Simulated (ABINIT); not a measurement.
The system is HgS.

```xyz
2
Lattice="0.0000 2.7908 2.7908 2.7908 0.0000 2.7908 2.7908 2.7908 0.0000" Properties=species:S:1:pos:R:3 pbc="T T T"
Hg    0.0000    0.0000    0.0000
S     2.7908    2.7908    2.7908
```

Measurements of this composition are mostly on another form, of space group No. 152.

Program: ABINIT 10.8.3 (patched build). Alike in all runs: potentials or basis JTH PAW PBE v2.0; cell as given; cutoff (eV) 544; smearing fermi-dirac 0.05 eV.

Problem. Order these runs on this cell by their pressure, lowest first.
A. level PW91; spin SOC, no magnetisation; k mesh 8 × 8 × 8
B. level SOGGA; spin off; k mesh 8 × 8 × 8
C. level revPBE; spin off; k mesh 8 × 8 × 8
D. level rPW86PBE; spin SOC, no magnetisation; k mesh 8 × 8 × 8
E. level PBEsol; spin off; k mesh 6 × 6 × 6

Solution. B (-6.1 GPa), E (-4.5 GPa), A (-1.1 GPa), C (1.2 GPa), D (3.7 GPa).

Caveats: the PAW data sets were made with another functional, which shifts forces and pressure a little.

Cost: 5 timed runs behind this (inputs of 2 atoms) took 23 s to 8.1 min of wall time each (median 80 s), on one thread of Arm Neoverse V2. The hosts were shared, so the times are rough.
